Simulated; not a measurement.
YSb:

```
Sb Y
1.0
     0.00000    3.09500    3.09500
     3.09500    0.00000    3.09500
     3.09500    3.09500    0.00000
Sb Y
1 1
Direct
  0.00000 0.00000 0.00000
  0.50000 0.50000 0.50000
```

- Program: an electronic-structure code
- Task: relaxation of cell and atoms
- Functional: RPBE
- Potentials or basis: all-electron LAPW, scalar-relativistic
- Basis error allowed: 0.001 eV/atom
- k mesh: 8 × 8 × 8
- Occupations: fermi-dirac, width 0.05 eV
- Spin: no spin polarisation

At the start: volume 29.65 Å³/atom.

Task: Where does the relaxation end?

Result: Over 5 steps the energy falls by 6.8 meV/atom and the volume is 30.71 Å³/atom (+3.6 %); space group Fm-3m (No. 225, to 0.05 Å).

Step by step:
```csv
step,energy change (eV),largest force (eV/Å),volume (Å³)
1,0.0000,0.0000,59.29
2,-0.0070,0.0000,62.97
3,-0.0136,0.0000,61.50
4,-0.0136,0.0000,61.42
5,-0.0136,0.0000,61.42
```

Final structure:
```yaml
crystal:
  lattice:
    - [0.00000, 3.13150, 3.13150]
    - [3.13150, 0.00000, 3.13150]
    - [3.13150, 3.13150, 0.00000]
  atoms:
    - { symbol: Sb, position: [0.00000, 0.00000, 0.00000] }
    - { symbol: Y, position: [0.50000, 0.50000, 0.50000] }
```

Run time: the RPBE cell relaxation behind this (2 atoms in its input) took 25 s of wall time on one thread of Arm Neoverse V1, with a peak memory of 0.31 GiB. Command: `dft run input.yaml --threads 1 --pin off --max-ram 3072MiB --backend cpu --events-out ev --progress --plain --runs-dir out`. The host was shared, and the program was a development build.
